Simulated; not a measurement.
LuSe: 20 steps of 3.0 fs from 500 K

Computed with DFT, r2SCAN, all-electron LAPW, scalar-relativistic.

Command: `dft run input.yaml --threads 2 --pin off --max-ram 4096MiB --backend cpu --events-out ev --progress --plain --runs-dir out` The run took 43 min on 2 threads of Arm Neoverse V1 (shared host), peak memory 1.1 GiB.

```yaml
crystal:
  lattice:
    - [0.0, 5.576, 5.576]
    - [2.788, 0.0, 2.788]
    - [2.788, 2.788, 0.0]
  atoms:
    - { symbol: Lu, position: [0.0, 0.0, 0.0] }
    - { symbol: Lu, position: [0.5, 0.0, 0.0] }
    - { symbol: Se, position: [0.25, 0.5, 0.5] }
    - { symbol: Se, position: [0.75, 0.5, 0.5] }
kpoints:
  mp_grid: { grid: [3, 6, 6] }
scf:
  occupations: { method: fermi_dirac, width: 0.08 }
hamiltonian:
  xc: r2scan
  pseudopotentials: { kind: all_electron, lapw: { basis_error: 0.001 } }
output:
  forces: true
  stress: true
md:
  timestep: 3.0
  n_steps: 20
  ensemble: nve
  temperature: 500
  initial_velocities: maxwell_boltzmann
  seed: 961931
```

Spin–orbit coupling is left out, though it moves levels of the heavy atoms by tenths of an eV or more.

The geometry is COD entry 1538176, unchecked; take it as a test cell.

Each frame lists Cartesian positions (Å) and forces (eV/Å). Free energies count from the first step, -924852.2097 eV.

Step 0 (t = 0.0 fs): E = 0.0 meV, T = 500 K, conserved energy 0.0 meV

```
Lu    0.0000    0.0000    0.0000     0.000   0.000   0.000
Lu    0.0000    2.7880    2.7880     0.000   0.000   0.000
Se    2.7880    2.7880    2.7880     0.000   0.000   0.000
Se    2.7880    5.5760    5.5760     0.000   0.000   0.000
```

Step 1 (t = 3.0 fs): E = +2.0 meV, T = 495 K, conserved energy 0.0 meV

```
Lu   -0.0049   -0.0013   -0.0015     0.054   0.039  -0.014
Lu    0.0019    2.7860    2.7921     0.019   0.043  -0.051
Se    2.7852    2.7993    2.7901     0.031  -0.123  -0.026
Se    2.7975    5.5720    5.5680    -0.104   0.042   0.091
```

Step 2 (t = 6.0 fs): E = +7.9 meV, T = 480 K, conserved energy 0.0 meV

```
Lu   -0.0098   -0.0026   -0.0030     0.106   0.075  -0.027
Lu    0.0038    2.7839    2.7962     0.037   0.087  -0.104
Se    2.7825    2.8105    2.7922     0.062  -0.246  -0.051
Se    2.8069    5.5681    5.5602    -0.205   0.083   0.183
```

Step 3 (t = 9.0 fs): E = +17.4 meV, T = 455 K, conserved energy +0.1 meV

```
Lu   -0.0146   -0.0038   -0.0045     0.154   0.108  -0.040
Lu    0.0057    2.7820    2.8003     0.056   0.134  -0.157
Se    2.7798    2.8214    2.7942     0.091  -0.365  -0.076
Se    2.8160    5.5643    5.5525    -0.302   0.123   0.274
```

Step 4 (t = 12.0 fs): E = +30.0 meV, T = 423 K, conserved energy +0.1 meV

```
Lu   -0.0194   -0.0050   -0.0060     0.200   0.139  -0.051
Lu    0.0076    2.7801    2.8042     0.073   0.181  -0.211
Se    2.7773    2.8320    2.7961     0.120  -0.482  -0.101
Se    2.8249    5.5606    5.5451    -0.392   0.162   0.362
```

Step 5 (t = 15.0 fs): E = +45.2 meV, T = 384 K, conserved energy +0.1 meV

```
Lu   -0.0240   -0.0061   -0.0075     0.241   0.166  -0.061
Lu    0.0096    2.7782    2.8081     0.089   0.229  -0.264
Se    2.7748    2.8419    2.7980     0.146  -0.593  -0.123
Se    2.8333    5.5571    5.5382    -0.477   0.199   0.448
```

Step 6 (t = 18.0 fs): E = +62.3 meV, T = 340 K, conserved energy +0.2 meV

```
Lu   -0.0286   -0.0071   -0.0091     0.280   0.190  -0.069
Lu    0.0116    2.7765    2.8119     0.103   0.275  -0.315
Se    2.7726    2.8513    2.7996     0.171  -0.698  -0.144
Se    2.8411    5.5538    5.5317    -0.554   0.233   0.528
```

Step 7 (t = 21.0 fs): E = +80.8 meV, T = 293 K, conserved energy +0.2 meV

```
Lu   -0.0330   -0.0080   -0.0107     0.315   0.211  -0.076
Lu    0.0136    2.7750    2.8154     0.115   0.320  -0.364
Se    2.7705    2.8598    2.8012     0.193  -0.795  -0.164
Se    2.8484    5.5508    5.5258    -0.623   0.264   0.603
```

Step 8 (t = 24.0 fs): E = +99.2 meV, T = 245 K, conserved energy +0.3 meV

```
Lu   -0.0372   -0.0088   -0.0124     0.347   0.229  -0.080
Lu    0.0158    2.7735    2.8188     0.125   0.361  -0.411
Se    2.7686    2.8675    2.8025     0.212  -0.882  -0.181
Se    2.8550    5.5481    5.5206    -0.684   0.292   0.671
```

Step 9 (t = 27.0 fs): E = +117.1 meV, T = 200 K, conserved energy +0.3 meV

```
Lu   -0.0413   -0.0095   -0.0141     0.376   0.244  -0.082
Lu    0.0179    2.7723    2.8220     0.131   0.398  -0.453
Se    2.7670    2.8743    2.8037     0.229  -0.959  -0.196
Se    2.8608    5.5457    5.5161    -0.736   0.317   0.731
```

Step 10 (t = 30.0 fs): E = +133.5 meV, T = 157 K, conserved energy +0.4 meV

```
Lu   -0.0452   -0.0101   -0.0158     0.402   0.256  -0.082
Lu    0.0202    2.7713    2.8250     0.134   0.430  -0.492
Se    2.7656    2.8799    2.8046     0.243  -1.025  -0.208
Se    2.8658    5.5436    5.5124    -0.779   0.339   0.782
```

Step 11 (t = 33.0 fs): E = +147.8 meV, T = 120 K, conserved energy +0.4 meV

```
Lu   -0.0489   -0.0106   -0.0176     0.425   0.266  -0.079
Lu    0.0225    2.7705    2.8277     0.134   0.456  -0.525
Se    2.7644    2.8845    2.8053     0.254  -1.078  -0.218
Se    2.8700    5.5419    5.5096    -0.812   0.356   0.823
```

Step 12 (t = 36.0 fs):

```
Lu   -0.0523   -0.0109   -0.0194
Lu    0.0249    2.7699    2.8302
Se    2.7636    2.8878    2.8058
Se    2.8732    5.5406    5.5077
```

Step 13 (t = 39.0 fs): E = +167.6 meV, T = 69 K, conserved energy +0.5 meV

```
Lu   -0.0556   -0.0111   -0.0212     0.463   0.277  -0.067
Lu    0.0273    2.7695    2.8324     0.122   0.486  -0.574
Se    2.7630    2.8900    2.8060     0.267  -1.141  -0.229
Se    2.8756    5.5397    5.5067    -0.852   0.379   0.871
```

Step 14 (t = 42.0 fs): E = +172.3 meV, T = 57 K, conserved energy +0.5 meV

```
Lu   -0.0586   -0.0112   -0.0231     0.479   0.279  -0.057
Lu    0.0298    2.7694    2.8343     0.110   0.489  -0.590
Se    2.7628    2.8908    2.8060     0.268  -1.151  -0.231
Se    2.8770    5.5392    5.5067    -0.857   0.384   0.877
```

Step 15 (t = 45.0 fs): E = +173.3 meV, T = 55 K, conserved energy +0.5 meV

```
Lu   -0.0614   -0.0111   -0.0250     0.492   0.278  -0.044
Lu    0.0324    2.7695    2.8359     0.095   0.483  -0.598
Se    2.7628    2.8904    2.8057     0.267  -1.146  -0.229
Se    2.8775    5.5391    5.5076    -0.854   0.385   0.871
```

Step 16 (t = 48.0 fs): E = +170.5 meV, T = 62 K, conserved energy +0.5 meV

```
Lu   -0.0640   -0.0109   -0.0269     0.504   0.275  -0.028
Lu    0.0350    2.7699    2.8372     0.076   0.470  -0.600
Se    2.7631    2.8888    2.8051     0.263  -1.127  -0.224
Se    2.8770    5.5395    5.5095    -0.842   0.382   0.853
```

Step 17 (t = 51.0 fs): E = +164.4 meV, T = 78 K, conserved energy +0.4 meV

```
Lu   -0.0662   -0.0105   -0.0289     0.513   0.270  -0.010
Lu    0.0377    2.7705    2.8382     0.054   0.448  -0.595
Se    2.7638    2.8859    2.8043     0.255  -1.092  -0.217
Se    2.8756    5.5403    5.5123    -0.822   0.374   0.822
```

Step 18 (t = 54.0 fs): E = +155.1 meV, T = 102 K, conserved energy +0.4 meV

```
Lu   -0.0683   -0.0100   -0.0308     0.519   0.262   0.012
Lu    0.0403    2.7713    2.8390     0.029   0.420  -0.584
Se    2.7647    2.8818    2.8033     0.245  -1.044  -0.207
Se    2.8733    5.5415    5.5161    -0.793   0.363   0.779
```

Step 19 (t = 57.0 fs): E = +143.4 meV, T = 132 K, conserved energy +0.4 meV

```
Lu   -0.0701   -0.0094   -0.0328     0.524   0.251   0.036
Lu    0.0430    2.7723    2.8394     0.001   0.385  -0.568
Se    2.7658    2.8766    2.8021     0.232  -0.983  -0.193
Se    2.8701    5.5431    5.5207    -0.757   0.347   0.725
```

Step 20 (t = 60.0 fs): E = +129.9 meV, T = 166 K, conserved energy +0.3 meV

```
Lu   -0.0716   -0.0087   -0.0347     0.526   0.238   0.063
Lu    0.0457    2.7735    2.8395    -0.029   0.344  -0.545
Se    2.7673    2.8703    2.8006     0.216  -0.910  -0.177
Se    2.8661    5.5450    5.5261    -0.713   0.328   0.660
```

(1) Give the energy and forces of step 12.

(2) What is the mean temperature over the last 11 frames?

Results:

(1) E = +159.4 meV, T = 91 K, conserved energy +0.5 meV
```
Lu   -0.0523   -0.0109   -0.0194     0.445   0.273  -0.075
Lu    0.0249    2.7699    2.8302     0.129   0.475  -0.553
Se    2.7636    2.8878    2.8058     0.262  -1.117  -0.225
Se    2.8732    5.5406    5.5077    -0.837   0.369   0.852
```

(2) 99 K; so short a run of so small a cell isn't equilibrated.
